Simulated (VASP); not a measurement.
Runs of VASP 6.6.1 on InP. The structure is cubic, space group F-43m (No. 216). Conventional cell: a = 5.861 Å, b = 5.861 Å, c = 5.861 Å, α = 90.00°, β = 90.00°, γ = 90.00°. In (site symmetry -43m) has 4 P at 2.54 Å as nearest neighbours. P (site symmetry -43m) has 4 In at 2.54 Å as nearest neighbours. 

```csv
task,level,cell,k mesh,smearing,further INCAR settings,grid for exact exchange (PRECFOCK),exchange at q = 0,mesh quality,gap on the mesh (eV),pressure (GPa)
single point,RPBE,as given,8 × 8 × 8,gaussian 0.05 eV,ALGO = Fast; EDIFF = 1.00e-06,-,-,not flagged,0.84,5.0
density of states,B3LYP+MBD,cell strained at random at fixed volume,4 × 4 × 4,tetrahedron,ALGO = Normal; EDIFF = 1e-06,Fast,truncated,coarse,1.75,-0.4
single point,RPBE,as given,8 × 8 × 8,gaussian 0.05 eV,ALGO = Normal; EDIFF = 1e-06,-,-,not flagged,0.84,(a)
band structure,SCAN+rVV10,as given,8 × 8 × 8,gaussian 0.1 eV,ALGO = Normal; EDIFF = 1e-06,-,-,not flagged,1.04,0.4
```

Alike in all rows: potentials or basis VASP PAW PBE potentials, release 64 (In_d, P); no spin polarisation; cutoff (eV) 520.

**Question.** Estimate the missing entries.

**Answer.** (a) 5.1.

Caveats: some runs use coarse meshes; the PAW data sets were made with another functional, which shifts forces and pressure a little; spin-orbit coupling is left out, which moves the levels of the heavy elements.

A k mesh can miss the band edges, and the runs leave out spin-orbit coupling on In.

Runs at the PBE level aren't shown here.

Run times: 4 timed runs behind this (inputs of 2 atoms) took 19 s to 14 min of wall time each, on one MPI rank of Intel Xeon Platinum 8259CL (Skylake/Cascade Lake). Launch command of the longest: `mpirun -np 1 vasp_std > vasp.out`. The hosts were shared, so the times are rough.
